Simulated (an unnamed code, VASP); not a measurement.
Pd, level by level in two programs

```
Pd
1.0
     0.00000    1.98468    1.98468
     1.98468    0.00000    1.98468
     1.98468    1.98468    0.00000
Pd
1
Cartesian
  0.0000 0.0000 0.0000
```

Change from the starting cell: volume scaled by 1.06.

Single points on this cell with VASP 6.6.1 and the unnamed code. Each row is one pair of runs. Alike in all rows: spin: off; k mesh: 12 × 12 × 12; smearing: fermi-dirac, width 0.05 eV; VASP's potentials, cutoff: VASP PAW PBE potentials, release 64 (Pd), 520 eV.

| level | unnamed code's potentials, cutoff | gap on the k mesh at the Fermi level (eV), VASP | gap on the k mesh at the Fermi level (eV), the unnamed code | pressure (GPa), VASP | pressure (GPa), the unnamed code |
| --- | --- | --- | --- | --- | --- |
| PBE | unnamed-code NC, 1116 eV | none | none | -3.6 | -3.4 |
| PBE | SPMS NC, 653 eV | none | none | -3.6 | -2.8 |
| PBE | unnamed-code PAW earlier set, 600 eV | none | none | -3.6 | -3.4 |
| PBE | unnamed-code PAW, 420 eV | none | none | -3.6 | -3.3 |
| PBE | JTH PAW, 1110 eV | none | none | -3.6 | -3.6 |
| PBE | PseudoDojo standard (PBE files), 1116 eV | none | none | -3.6 | -3.5 |
| PBE | PseudoDojo stringent (PBE files), 1116 eV | none | none | -3.6 | -3.5 |
| r2SCAN | unnamed-code PAW, 500 eV | none | none | -7.3 | -7.7 |

Pressure (GPa): the two programs differ by at most 0.76.

A gap of «none» marks a metal or a gap that the smearing closes.

Caveats: the PAW data sets were made with another functional, which shifts forces and pressure a little (VASP); the PAW data sets come from PBE, with cores solved anew for the run's functional, which leaves a small shift of forces and pressure (unnamed code).

Wall times: PBE single point in the unnamed code (7 runs), 0.77 to 3.2 s each on 1 to 2 threads; r2SCAN single point in the unnamed code, 2 s on one thread. They ran on various AMD EPYC, Arm Neoverse and Intel Xeon processors. Each time covers all that its run computed. The hosts were shared, and the unnamed code was a development build.
